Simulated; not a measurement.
Runs of the program on V. The structure is cubic, space group Im-3m (No. 229). The conventional cell has a = 3.029 Å, b = 3.029 Å, c = 3.029 Å, α = 90.00°, β = 90.00°, γ = 90.00°. V (site symmetry m-3m) has 8 V at 2.62 Å as nearest neighbours.

```tsv
level	U	gap on the mesh (eV)	pressure (GPa)	moment (μB)
PBEsol	-	none	-12.1	0.00
PBEsol+U	V d U = 6 eV	none	55.9	2.71
PBEsol+U	V d U = 2 eV	none	-8.5	(a)
PBEsol+U	V d U = 4 eV	none	(b)	1.86
```

Alike in all rows: task density of states; potentials or basis all-electron LAPW, scalar-relativistic; spin collinear, ferromagnetic start; cell as given; k mesh 12 × 12 × 12; cutoff (eV) 257; smearing fermi-dirac 0.05 eV; basis error allowed 0.001 eV/atom.

Task: Estimate the missing entries.

Result: (a) 0.63; (b) 21.4.

Caveats: the magnetic state may not be the lowest (some runs); U is the effective U less J, on atomic orbitals that reach past the spheres (some runs); the U is typed as a test and isn't derived for this compound (some runs); the starting moments weren't kept (some runs); the pressure on the cell as given is tens of GPa (some runs).

A gap of «none» marks a metal or a gap under the smearing width.

Run times: 4 timed runs behind this took 9.9 to 88 s of wall time each, on 2 threads of Intel Xeon Platinum 8175M (Skylake/Cascade Lake). Launch command: `dft run input.yaml --threads 2 --pin off --max-ram 6144MiB --backend cpu --events-out ev --progress --plain --runs-dir out`. The hosts were shared with other jobs. The program was a development build.
